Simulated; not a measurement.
Electric field gradients in LuPO4

The cell is a COD entry (listed for 1173 K), ions relaxed with PBE at fixed cell.

Space group I4_1/amd:1 (No. 141); a = 6.8249, c = 5.9932 Å.

| site | Wyckoff | site symmetry | x | y | z |
| --- | --- | --- | --- | --- | --- |
| Lu | 4a | -4m2 | 0.0000 | 0.5000 | 0.2500 |
| P | 4b | -4m2 | 0.0000 | 0.0000 | 0.5000 |
| O | 16h | .m. | 0.0000 | 0.1769 | 0.3372 |

One atom of each set is listed; the run and its k-mesh use a cell of 12 atoms with edges of 5.68, 5.68, 5.68 Å.

Method: Kohn–Sham DFT, PBE, plane waves and PAW, scalar-relativistic, 420 eV cutoff, Γ-centred 5×5×5 k-points, Fermi–Dirac smearing 0.02 eV.

V_zz is the principal component of the electric field gradient with the largest magnitude, η = (V_xx − V_yy)/V_zz and C_Q = eQV_zz/h. ν_Q = 3|C_Q|/[2I(2I − 1)].

¹⁷⁶Lu: I = 7, Q = 4970 mb; ¹⁷O: I = 5/2, Q = -25.58 mb. Quadrupole moments are those of Pyykkö's year-2017 table.

(1) What field gradients does the calculation give at each kind of site?

Results:

(1) 

```csv
site,atoms,first shell,C_Q (MHz),η,ν_Q (MHz)
Lu,2,8 O at 2.27–2.35 Å,-459,0.00,7.57
O,8,"1 P at 1.55 Å, 2 Lu at 2.27–2.35 Å",-5.78,0.21,0.867
```

An axis of threefold or higher order runs through Lu, so V_zz lies along it and η is zero. At O V_zz points along its shortest bond, to P (within 4°).

P has no stable isotope with a ground-state quadrupole moment in the table, so these sites are left out.

Without spin–orbit coupling the gradients at and beside Lu can be off by some per cent, at some sites by more.

Timing: the run behind this (12 atoms in its input) took 51 s of wall time on one thread of Arm Neoverse V1. Launch command: `dft run input.yaml --threads 1 --pin off --max-ram 2560MiB --backend cpu --events-out ev --progress --plain --runs-dir out`. The host was shared with other jobs. The program was a development build.
